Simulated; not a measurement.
Crystal: CaMn2As2.

```
As Mn Ca
1.0
     4.00034    0.00000    0.00000
    -2.00017    3.46439    0.00000
     0.00000    0.00000    6.99554
As Mn Ca
2 2 1
Direct
  0.33333 0.66667 0.27090
  0.66667 0.33333 0.72910
  0.66667 0.33333 0.38413
  0.33333 0.66667 0.61587
  0.00000 0.00000 0.00000
```

The cell is a database's computed one.

Base run:

| Quantity | Value |
| --- | --- |
| Program | unnamed code |
| Functional | PBEsol |
| Potentials or basis | built-in PAW |
| Cutoff | 420 eV (not typed: the program's choice for these potentials) |
| k mesh | 8 × 8 × 4 |
| Occupations | fermi-dirac, width 0.05 eV |
| Spin | no spin polarisation |

Its results: band gap on the k mesh none (metal or under the smearing width); pressure -11.1 GPa; largest force 1.284 eV/Å.

Problem. The run is repeated on the same cell with these changes: spin from no spin polarisation to collinear spin, antiferromagnetic start. What comes out?

Solution. Band gap on the k mesh none (metal or under the smearing width); pressure 0.2 GPa; net moment 0.00 μB per cell; site moments As -0.01, +0.01; Mn +3.13, -3.13; Ca +0.00 μB; largest force 0.364 eV/Å.

Caveats: the PAW data sets come from PBE, with cores solved anew for the run's functional, which leaves a small shift of forces and pressure; forces of over 1 eV/Å show positions far from the minimum, so gaps and moduli don't describe the material at rest (some runs).

Of two timed runs behind this (PBEsol single point; inputs of 5 atoms), the shorter took 6.3 s of wall time and the longer 32 s, on one thread of Intel Xeon at 2.3 GHz. Launch command: `dft run input.yaml --threads 1 --pin off --max-ram 3584MiB --backend cpu --events-out ev --progress --plain --runs-dir out`. The hosts were shared, so the times are rough. The program was a development build.
